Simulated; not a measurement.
# YbNi2P2 (I4/mmm): reference runs

How does YbNi2P2 come out in PBE? The cell is run as given and disturbed.

Program: an electronic-structure code. These are calculated values, not measurements. Logs are shortened: lines on timing, memory, paths and dates and some standing lists are left out, and cuts for length are marked.

### Step 1. The crystal as given

It takes space group I4/mmm (No. 139, tetragonal). Conventional cell: a = 3.833 Å, b = 3.833 Å, c = 9.325 Å, α = 90.00°, β = 90.00°, γ = 90.00°. Around Yb (site symmetry 4/mmm) lie 8 P at 2.95 Å and 8 Ni at 3.02 Å. Ni (site symmetry -4m2) has 4 P at 2.24 Å as nearest neighbours. P (site symmetry 4mm) has 4 Ni at 2.24 Å and 1 P at 2.33 Å as nearest neighbours.

### Step 2. Single point, PBE, collinear spin, ferromagnetic start

input.yaml reads:

```yaml
crystal:
  lattice:
    - [-1.91665, 1.91665, 4.6625]
    - [1.91665, -1.91665, 4.6625]
    - [1.91665, 1.91665, -4.6625]
  atoms:
    - { symbol: Yb, position: [0.0, 0.0, 0.0], spin: 1.0 }
    - { symbol: Ni, position: [0.25, 0.75, 0.5], spin: 1.0 }
    - { symbol: Ni, position: [0.75, 0.25, 0.5], spin: 1.0 }
    - { symbol: P, position: [0.625, 0.625, 0.0] }
    - { symbol: P, position: [0.375, 0.375, 0.0] }
hamiltonian:
  xc: pbe
  pseudopotentials: { kind: paw }
magnetization:
  spin_polarized: true
kpoints:
  mp_grid: { grid: [10, 10, 10] }
scf:
  occupations: { method: fermi_dirac, width: 0.05 }
output:
  forces: true
  stress: true
  eigenvalues: true
```

Potentials or basis: built-in PAW.

The run is started by

```
$ dft run input.yaml --threads 2 --pin off --max-ram 5120MiB --backend cpu --events-out ev --progress --plain --runs-dir out
```

The log of the run:

```text
Warning: where an SCF of this run starts from atoms to list the orders of its open shells, Yb (site 0, from 0) starts with 0.44 μB on its 4f shell and 0.44 μB on its 5d shell, in the place of the 1.00 μB that the deck gives it: its open shells can hold no more by Hund's first rule. To start from spheres of the given moment, type scf.initial_density.shell_occupations: []
Warning: RAYON_NUM_THREADS=2 ignored (pool sized by the plan → 2); use --threads N
Engine: dft, aarch64-unknown-linux-gnu
Pseudopotentials: kind: paw
Pseudopotential: Yb, paw, valence charge 24, recommended cutoff 420 eV (normal), Yb.paw
Pseudopotential: Ni, paw, valence charge 18, recommended cutoff 420 eV (normal), Ni.paw
Pseudopotential: P, paw, valence charge 5, recommended cutoff 420 eV (normal), P.paw
Functional definition: PBE
  parameter kappa = 0.804
  parameter beta = 0.06672455060314922
  exchange = pbe_x(kappa = kappa, mu = beta*pi^2/3)
  correlation = pbe_c(beta = beta)
Crystal: 5 atoms, lattice volume = 68.512 Å³
Basis set: ecut = 420 eV, 1315 PW (Γ), exchange–correlation on 80×80×80 points (8 copies of the dense FFT grid, shifted against one another)
Bands: 44, of which v1, the nominal top of the filled ones, is band 35 counted from 1 (34 counted from 0)
Symmetry: 16 space group operations
Space group: I4/mmm (ITA 139), of the structure as read, at distance tolerance 4.1e-5 Å
Magnetic group: BNS 139.531 (UNI 1191), of the structure as read, at distance tolerance 4.1e-5 Å
k-points: 102 of 1000
Non-local potential: Yb, projectors of the file, l = 0: 3, l = 1: 2, l = 2: 2, l = 3: 3
Non-local potential: Ni, projectors of the file, l = 0: 3, l = 1: 2, l = 2: 3, l = 3: 1
Non-local potential: P, projectors of the file, l = 0: 2, l = 1: 2, l = 2: 2
PAW form: soft (Blöchl's): semilocal exchange-correlation on the pseudo side does not see the compensation charge
PAW one-centre angular grid: Yb, 590 points (default); XC on 64 Gauss nodes
PAW one-centre angular grid: Ni, 590 points (default); XC on 64 Gauss nodes
PAW one-centre angular grid: P, 110 points (default); XC on 64 Gauss nodes
Initial density: superposition of atomic densities (chi_scale 0.1, normalization cell)
[... 25 lines left out ...]
SCF converged after 15 iterations
Magnetization: -0.0000 μB (35.0000 up, 35.0000 down)
Absolute magnetization: 0.0000 μB (∫|ρ↑−ρ↓|, with the PAW one-centre terms)
Spin contamination: 0.0000 ħ² per cell (⟨S²⟩ above its minimum at these occupations)
Per-site moments (μB) at R_I (Å): [(-1.48142598164206e-6, 1.2171040268069238), (-6.337112441850614e-7, 0.9253459852893472), (-6.337112441708149e-7, 0.9253459852893472), (5.980503585244704e-8, 0.9253459852893472), (5.980503585447869e-8, 0.9253459852893474)]
Free energy (F): -26990.540447 eV
Harris-Foulkes:  -26990.540447 eV  (|F-HF|=7.04e-8)
Internal energy: -26990.513867 eV  (E = F + TS)
E sigma→0 (E₀):  -26990.527157 eV
Entropy (-TS):   -0.026580 eV (-5.316 meV/atom)
Fermi energy:    16.573762 eV
--- Per-component energies (eV) ---
  E_band       = -408.372300
  E_kinetic    = 1083.393094
  E_local      = -13981.369050  (includes V_loc(G=0)·N_el)
  E_nonlocal   = 1876.295364
  E_hartree    = 6057.652344
  E_xc         = -466.228571
  E_vxc        = -557.558993  (∫ρ·V_xc dr)
  E_paw        = -11748.516147  (= ΣΔE_a)
  E_vpaw       = -944.448433  (= ΣTr[D̂ρ^β])
  E_aug_tail   = 0.001096  (compensation charges beyond the density's cutoff)
  E_ewald      = -9811.741996
  E_smearing   = -0.026580  (= −TS)
  E_closure    = -0.000000  (closes the sum)
  Σ components = -26990.540447   (vs F -26990.540447, Δ=0.00e0)
--- Forces (eV/Å), atoms counted from 1 ---
  atom   1  Yb     0.00000000     0.00000000     0.00000000
  atom   2  Ni     0.00000000     0.00000000     0.00000000
  atom   3  Ni     0.00000000     0.00000000     0.00000000
  atom   4  P     -0.00000000    -0.00000000    -0.56663703
  atom   5  P     -0.00000000     0.00000000     0.56663703
  max |Σ_I F_I| component: 2.08e-17 eV/Å
--- Stress (GPa, compression-positive) ---
        4.527453       0.000000       0.000000
        0.000000       4.527453      -0.000000
        0.000000      -0.000000       3.567000
  P = ⅓ Tr σ = 4.2073 GPa (42.073 kbar)
--- Band table (eV; the first three rows and the last of 204) ---
  k-point 0 ↑: bands = ["-86.9563", "-86.9494", "-47.4080", "-47.3994", "-47.3780", "-47.3780", "-47.3348", "-47.3348", "-34.6696", "-7.0227", "-6.9811", "-6.9811", "2.4896", "6.5300", "8.9973", "11.8851", "11.8851", "12.8869", "12.8869", "12.9805", "13.0462", "14.3737", "14.3865", "14.9328", "14.9753", "14.9753", "15.6570", "15.8997", "15.8997", "16.0993", "16.1743", "16.2088", "16.2165", "16.2202", "16.2202", "17.3375", "17.3375", "19.6378", "20.3568", "20.4477", "20.6002", "21.7353", "23.5619", "23.5619"]
  k-point 1 ↑: bands = ["-86.9560", "-86.9497", "-47.4076", "-47.3998", "-47.3784", "-47.3735", "-47.3394", "-47.3344", "-34.6688", "-7.0188", "-7.0017", "-6.9947", "2.6637", "6.4917", "9.1373", "11.5198", "11.8890", "12.4752", "12.8854", "13.1338", "13.1441", "14.3389", "14.3684", "14.8137", "14.8160", "14.9008", "15.6969", "15.8029", "15.9033", "16.0949", "16.1098", "16.1796", "16.2125", "16.2152", "16.2332", "16.8344", "18.0947", "20.0575", "20.2445", "21.0262", "21.3536", "21.7941", "22.9120", "23.5603"]
  k-point 2 ↑: bands = ["-86.9552", "-86.9506", "-47.4065", "-47.4009", "-47.3797", "-47.3617", "-47.3514", "-47.3334", "-34.6669", "-7.0488", "-7.0302", "-7.0090", "3.1071", "6.4171", "9.3847", "10.9618", "11.6034", "11.9056", "12.9748", "13.2796", "13.3861", "14.1891", "14.3163", "14.5847", "14.6243", "14.7224", "15.3743", "15.9235", "15.9342", "16.0859", "16.1258", "16.1876", "16.2046", "16.2151", "16.2154", "16.3553", "19.6199", "20.1748", "20.3354", "21.2028", "21.3972", "21.9380", "22.7070", "23.5562"]
  k-point 101 ↓: bands = ["-86.9564", "-86.9494", "-47.4081", "-47.3994", "-47.3780", "-47.3780", "-47.3348", "-47.3348", "-34.6693", "-7.0516", "-6.9811", "-6.9811", "3.6013", "4.3744", "10.4288", "12.1238", "12.1238", "12.3361", "12.3361", "13.0192", "13.0801", "13.6623", "14.9592", "15.1139", "15.1139", "15.5777", "15.6569", "16.0630", "16.0983", "16.0983", "16.1235", "16.1861", "16.3068", "16.3068", "17.2176", "18.3334", "18.8572", "18.8572", "18.9537", "20.3530", "21.0743", "21.3724", "21.3724", "21.9641"]
```

It took 39 s on 2 threads of Arm Neoverse V1, shared host; peak memory 0.72 GiB.

Results:

```
Free energy            : -26990.5404 eV
Pressure               : 4.2 GPa
Largest force          : 0.567 eV/Å
Band gap on the k mesh : none (metal or under the smearing width)
Net moment             : 0.00 μB per cell
Absolute moment        : 0.00 μB per cell
```

Forces in eV/Å, atoms in the order of the input:
```
Yb   0.000  0.000  0.000
Ni   0.000  0.000  0.000
Ni   0.000  0.000  0.000
P    0.000  0.000 -0.567
P    0.000  0.000  0.567
```

Levels at points of the mesh, in eV from the Fermi level:
Spin up:
| k point | band 31 | band 32 | band 33 | band 34 | band 35 | band 36 | band 37 | band 38 | band 39 | band 40 |
| --- | --- | --- | --- | --- | --- | --- | --- | --- | --- | --- |
| (0.00, 0.00, 0.00) | -0.40 | -0.36 | -0.36 | -0.35 | -0.35 | 0.76 | 0.76 | 3.06 | 3.78 | 3.87 |
| (0.00, 0.00, -0.50) | -0.45 | -0.44 | -0.43 | -0.42 | -0.38 | -0.37 | 1.23 | 3.57 | 3.98 | 5.47 |
| (0.00, -0.50, 0.00) | -0.41 | -0.38 | -0.37 | -0.35 | 0.54 | 1.01 | 1.36 | 3.04 | 3.18 | 3.49 |
| (-0.50, -0.50, -0.50) | -0.45 | -0.39 | -0.27 | -0.27 | 0.64 | 1.76 | 2.28 | 2.28 | 2.38 | 3.78 |
Spin down:
```csv
k point,band 31,band 32,band 33,band 34,band 35,band 36,band 37,band 38,band 39,band 40
"(0.00, 0.00, 0.00)",-0.40,-0.36,-0.36,-0.35,-0.35,0.76,0.76,3.06,3.78,3.87
"(0.00, 0.00, -0.50)",-0.45,-0.44,-0.43,-0.42,-0.38,-0.37,1.23,3.57,3.98,5.47
"(0.00, -0.50, 0.00)",-0.41,-0.38,-0.37,-0.35,0.54,1.01,1.36,3.04,3.18,3.49
"(-0.50, -0.50, -0.50)",-0.45,-0.39,-0.27,-0.27,0.64,1.76,2.28,2.28,2.38,3.78
```

Caveat: spin-orbit coupling is left out, which moves the levels of the heavy elements; the cell's inner coordinates are idealised or old, which leaves forces on the atoms; without U or exact exchange the f levels are misplaced, which can close gaps and shift moments and volumes; the starting moments weren't kept.

### Step 3. Single point, PBE, collinear spin, ferromagnetic start (atoms moved at random, drawn with an rms of 0.05 Å)

input.yaml reads:

```yaml
crystal:
  lattice:
    - [-1.91665, 1.91665, 4.6625]
    - [1.91665, -1.91665, 4.6625]
    - [1.91665, 1.91665, -4.6625]
  atoms:
    - { symbol: Yb, position: [-0.012206, 0.004461, 0.005826], spin: 1.0 }
    - { symbol: Ni, position: [0.24602, 0.742785, 0.49443], spin: 1.0 }
    - { symbol: Ni, position: [0.739685, 0.244041, 0.4826], spin: 1.0 }
    - { symbol: P, position: [0.608528, 0.621144, -0.008063] }
    - { symbol: P, position: [0.381874, 0.382036, 0.01543] }
hamiltonian:
  xc: pbe
  pseudopotentials: { kind: paw }
magnetization:
  spin_polarized: true
kpoints:
  mp_grid: { grid: [10, 10, 10] }
scf:
  occupations: { method: fermi_dirac, width: 0.05 }
output:
  forces: true
  stress: true
  eigenvalues: true
```

Potentials or basis: built-in PAW.

The run is started by

```
$ dft run input.yaml --threads 2 --pin off --max-ram 5120MiB --backend cpu --events-out ev --progress --plain --runs-dir out
```

Wall time 6.2 min (2 threads of Arm Neoverse V1, shared host); peak memory 2.1 GiB.

The run converged. Its results:

```yaml
Free_energy: -26990.5002 eV
Pressure: 4.0 GPa
Largest_force: 0.827 eV/Å
Band_gap_on_the_k_mesh: none (metal or under the smearing width)
Net_moment: 0.00 μB per cell
Absolute_moment: 0.00 μB per cell
```

Forces on the atoms (eV/Å):
```
Yb  -0.225  0.091  0.380
Ni   0.329 -0.288 -0.188
Ni   0.256  0.569 -0.419
P   -0.084  0.346 -0.074
P   -0.276 -0.719  0.301
```

Stress tensor (GPa, compression positive):
```
 3.70 -0.06 -0.31
-0.06  4.20 -1.26
-0.31 -1.26  3.99
```

Levels at points of the mesh, in eV from the Fermi level:
Spin up:
| k point | band 32 | band 33 | band 34 | band 35 | band 36 | band 37 | band 38 | band 39 |
| --- | --- | --- | --- | --- | --- | --- | --- | --- |
| (0.00, 0.00, 0.00) | -0.40 | -0.36 | -0.35 | -0.35 | 0.66 | 0.68 | 3.02 | 3.85 |
| (0.00, 0.00, -0.50) | -0.45 | -0.43 | -0.42 | -0.38 | -0.37 | 1.35 | 3.51 | 3.87 |
| (0.00, -0.50, 0.00) | -0.38 | -0.36 | -0.35 | 0.52 | 1.02 | 1.40 | 3.05 | 3.21 |
| (0.00, -0.50, -0.50) | -0.38 | -0.37 | -0.34 | 0.49 | 0.99 | 1.51 | 3.04 | 3.15 |
| (-0.50, 0.00, 0.00) | -0.38 | -0.37 | -0.35 | 0.47 | 1.14 | 1.32 | 3.07 | 3.20 |
| (-0.50, 0.00, -0.50) | -0.38 | -0.37 | -0.35 | 0.51 | 0.96 | 1.40 | 3.08 | 3.24 |
| (-0.50, -0.50, 0.00) | -0.45 | -0.43 | -0.42 | -0.38 | -0.37 | 1.36 | 3.51 | 3.87 |
| (-0.50, -0.50, -0.50) | -0.38 | -0.27 | -0.27 | 0.65 | 1.83 | 2.21 | 2.28 | 2.47 |
Spin down:
| k point | band 32 | band 33 | band 34 | band 35 | band 36 | band 37 | band 38 | band 39 |
| --- | --- | --- | --- | --- | --- | --- | --- | --- |
| (0.00, 0.00, 0.00) | -0.40 | -0.36 | -0.35 | -0.35 | 0.66 | 0.68 | 3.02 | 3.85 |
| (0.00, 0.00, -0.50) | -0.45 | -0.43 | -0.42 | -0.38 | -0.37 | 1.35 | 3.51 | 3.87 |
| (0.00, -0.50, 0.00) | -0.38 | -0.36 | -0.35 | 0.52 | 1.02 | 1.40 | 3.05 | 3.21 |
| (0.00, -0.50, -0.50) | -0.38 | -0.37 | -0.34 | 0.49 | 0.99 | 1.51 | 3.04 | 3.15 |
| (-0.50, 0.00, 0.00) | -0.38 | -0.37 | -0.35 | 0.47 | 1.14 | 1.32 | 3.07 | 3.20 |
| (-0.50, 0.00, -0.50) | -0.38 | -0.37 | -0.35 | 0.51 | 0.96 | 1.40 | 3.08 | 3.24 |
| (-0.50, -0.50, 0.00) | -0.45 | -0.43 | -0.42 | -0.38 | -0.37 | 1.36 | 3.51 | 3.87 |
| (-0.50, -0.50, -0.50) | -0.38 | -0.27 | -0.27 | 0.65 | 1.83 | 2.21 | 2.28 | 2.47 |

Caveat: spin-orbit coupling is left out, which moves the levels of the heavy elements; the cell's inner coordinates are idealised or old, which leaves forces on the atoms; without U or exact exchange the f levels are misplaced, which can close gaps and shift moments and volumes; the starting moments weren't kept.
